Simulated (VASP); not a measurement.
**CaH2O2 (Portlandite): relaxation of cell and atoms with PBEsol**

Crystal: CaH2O2 (Portlandite).

```xyz
5
Lattice="3.5890 0.0000 0.0000 -1.7945 3.1082 0.0000 0.0000 0.0000 4.9110" Properties=species:S:1:pos:R:3 pbc="T T T"
Ca    0.0000    0.0000    0.0000
O     1.7945    1.0361    1.1497
O     0.0000    2.0721    3.7613
H     1.7945    1.0361    2.1044
H     0.0000    2.0721    2.8066
```

```yaml
Program: VASP 6.6.1
Task: relaxation of cell and atoms
Functional: PBEsol
Potentials_or_basis: VASP PAW PBE potentials, release 64 (Ca_sv, O_s, H_s)
Cutoff: 480 eV
k_mesh: 9 × 9 × 6
Occupations: fermi-dirac, width 0.05 eV
Spin: no spin polarisation
Optimiser: BFGS
Further_INCAR_settings: ALGO = Normal; EDIFF = 1.00e-07
```

The relaxed volume is 10.38 Å³/atom. The relaxed cell is a = 3.556 Å, b = 3.556 Å, c = 4.737 Å, α = 90.00°, β = 90.00°, γ = 120.00°, the space group after relaxing (to 0.05 Å) is P-3m1 (No. 164) and the energy gained by relaxing is 22.8 meV/atom. The ionic steps are 17 and the pressure after relaxing is 0.0 GPa. The band gap on the k mesh is 4.11 eV, direct.

The path:
| step | energy change (eV) | largest force (eV/Å) | pressure (GPa) | volume (Å³) |
| --- | --- | --- | --- | --- |
| 1 | 0.0000 | 2.5342 | 3.06 | 54.78 |
| 2 | -0.0488 | 1.6116 | -3.40 | 54.88 |
| 3 | -0.0992 | 0.3160 | -1.35 | 54.81 |
| 4 | -0.1008 | 0.1003 | -0.87 | 54.77 |
| 5 | -0.1011 | 0.0973 | -0.87 | 54.73 |
| 6 | -0.1091 | 0.0476 | -0.48 | 52.87 |
| 7 | -0.1094 | 0.0292 | -0.47 | 52.90 |
| 8 | -0.1105 | 0.0483 | -0.25 | 52.84 |
| 9 | -0.1108 | 0.0734 | 0.11 | 52.57 |
| 10 | -0.1107 | 0.0546 | 0.46 | 52.24 |
| 11 | -0.1106 | 0.0419 | 0.60 | 52.07 |
| 12 | -0.1107 | 0.0666 | 0.70 | 51.87 |
| 13 | -0.1111 | 0.0869 | 0.73 | 51.66 |
| 14 | -0.1121 | 0.0928 | 0.56 | 51.56 |
| 15 | -0.1131 | 0.0658 | 0.22 | 51.68 |
| 16 | -0.1137 | 0.0183 | 0.02 | 51.85 |
| 17 | -0.1138 | 0.0018 | -0.01 | 51.89 |

Final structure:
```xyz
5
Lattice="3.5565 0.0000 0.0000 -1.7782 3.0800 0.0000 0.0000 0.0000 4.7372" Properties=species:S:1:pos:R:3 pbc="T T T"
Ca    0.0000    0.0000    0.0000
O     1.7782    1.0267    1.1471
O     0.0000    2.0533    3.5901
H     1.7782    1.0267    2.1453
H     0.0000    2.0533    2.5919
```

Levels at points of the mesh, in eV from the valence-band top:
| k point | band 10 | band 11 | band 12 | band 13 | band 14 | band 15 |
| --- | --- | --- | --- | --- | --- | --- |
| (0.00, 0.00, 0.00) | -1.23 | 0.00 | 0.00 | 4.11 | 7.50 | 7.93 |
| (0.00, 0.00, 0.50) | -1.02 | -0.28 | -0.28 | 5.83 | 7.05 | 7.77 |

Wall time 6.6 min on 1 thread of Intel(R) Xeon(R) 6975P-C (Granite Rapids) (shared host), peak memory 0.2 GiB.

Caveat: the PAW data sets were made with another functional, which shifts forces and pressure a little; an odd mesh through Γ misses points on the zone boundary, where band edges often lie.
